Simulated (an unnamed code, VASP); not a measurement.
ZrS: VASP beside the unnamed code

```
Zr S
1.0
     3.70109    0.00000    0.00000
    -1.85055    3.20524    0.00000
     1.85055    1.06841    2.92924
Zr S
1 1
Direct
  0.00000 0.00000 0.00000
  0.00000 0.50000 0.50000
```

Alike in both runs: functional PBEsol; k mesh 12 × 12 × 12; occupations gaussian, width 0.1 eV; no spin polarisation.

The unnamed code relaxed the structure, and its values are those at the end. VASP's run is a single point on that final structure, the one shown.

|  | VASP | unnamed code |
| --- | --- | --- |
| version | VASP 6.6.1 | unnamed code |
| potentials or method | VASP PAW PBE potentials, release 64 (Zr_sv, S) | scalar-relativistic, plane waves, PAW |
| plane-wave cutoff (eV) | 520 | 420 |
| valence electrons in the cell | 18 | 18 |

|  | VASP | unnamed code | unnamed code less VASP |
| --- | --- | --- | --- |
| gap on the k mesh at the Fermi level (eV) | none | none | - |
| pressure (GPa) | -1.0 | -1.2 | -0.21 |

A gap of «none» marks a metal or a gap that the smearing closes.

Caveats: the PAW data sets were made with another functional, which shifts forces and pressure a little (VASP).
